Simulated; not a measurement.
Ag2S:

```
Ag S
1.0
     0.00000    3.12399    3.12399
     3.12399    0.00000    3.12399
     3.12399    3.12399    0.00000
Ag S
2 1
Direct
  0.25000 0.25000 0.25000
  0.75000 0.75000 0.75000
  0.00000 0.00000 0.00000
```

The cell is a database's computed one.

Base run:

```yaml
Program: an electronic-structure code
Functional: PBEsol
Potentials_or_basis: built-in PAW
Cutoff: "420 eV (not typed: the program's choice for these potentials)"
k_mesh: 7 × 7 × 7
Occupations: fermi-dirac, width 0.05 eV
Spin: no spin polarisation
```

Its results: band gap on the k mesh none (metal or under the smearing width); pressure -5.1 GPa.

Task: The run is repeated on the same cell with these changes: functional from PBEsol to revPBE. What comes out?

Result: Band gap on the k mesh none (metal or under the smearing width); pressure 1.8 GPa.

revPBE binds less tightly than PBEsol, so the same cell stands under more pressure.

Caveats: the PAW data sets come from PBE, with cores solved anew for the run's functional, which leaves a small shift of forces and pressure.

Wall times with 3 atoms in the input: PBEsol band structure, 2.7 s; revPBE band structure, 3.2 s. They ran on 2 threads of Intel Xeon 6975P-C (Granite Rapids). This isn't a like-for-like benchmark. The hosts were shared with other jobs. The program was a development build.
